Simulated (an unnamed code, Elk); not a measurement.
**RbBr: functional and spin–orbit coupling in an all-electron code**

```yaml
crystal:
  lattice:
    - [0.00000, 3.42750, 3.42750]
    - [3.42750, 0.00000, 3.42750]
    - [3.42750, 3.42750, 0.00000]
  atoms:
    - { symbol: Rb, position: [0.00000, 0.00000, 0.00000] }
    - { symbol: Br, position: [0.50000, 0.50000, 0.50000] }
```

Atom numbers follow the list: Rb1, Br2.

The cell is COD entry 1010048, as deposited and not checked against the literature; nothing was relaxed. It is an old determination, and later ones may differ.

All numbers below come from DFT, PBE, all-electron APW+lo, Dirac cores, scalar-relativistic bands in Elk 11.2.3 with local patches.

Numerical set-up: a Γ-centred 7×7×7 k mesh, Fermi–Dirac smearing of 0.0136 eV, R·Kmax = 8 on the mean sphere radius, lmax = 10, no spin polarisation; local orbitals for empty d or f shells were added to the species files; the unnamed code's LAPW agrees with Elk's plain run of this crystal within 0.15 eV in the gap (where the two part, Elk's levels and gaps are left out).

Sphere radii are held at Rb 2.60, Br 2.40 bohr in all runs.

```json
{"run": "base (PBE)", "gap on the k mesh (eV)": "?", "sphere charge Rb1 (e)": "35.404", "sphere charge Br2 (e)": "33.534"}
{"run": "TB-mBJ exchange potential", "gap on the k mesh (eV)": "?", "sphere charge Rb1 (e)": "35.484", "sphere charge Br2 (e)": "33.694"}
{"run": "TB-mBJ exchange potential and spin-orbit coupling", "gap on the k mesh (eV)": "6.69", "sphere charge Rb1 (e)": "35.483", "sphere charge Br2 (e)": "33.693"}
{"run": "spin-orbit coupling on", "gap on the k mesh (eV)": "?", "sphere charge Rb1 (e)": "35.403", "sphere charge Br2 (e)": "33.534"}
```

Problem. What belongs in the row "spin-orbit coupling on", column "gap on the k mesh (eV)"?

Solution. 4.22.

Problem. Give the missing entry: row "base (PBE)", column "gap on the k mesh (eV)".

Solution. 4.38.

Problem. Give the missing entry: row "TB-mBJ exchange potential", column "gap on the k mesh (eV)".

Solution. 6.84.

TB-mBJ is a potential without an energy functional, made for band gaps.

Wall times with 2 atoms in the input: unnamed code, 5.3 s, on one thread of AMD EPYC 9R45 (Zen 5) or Arm Neoverse V2 (where recorded). Each time covers all that its run computed. Some hosts were shared, and the unnamed code was a development build.
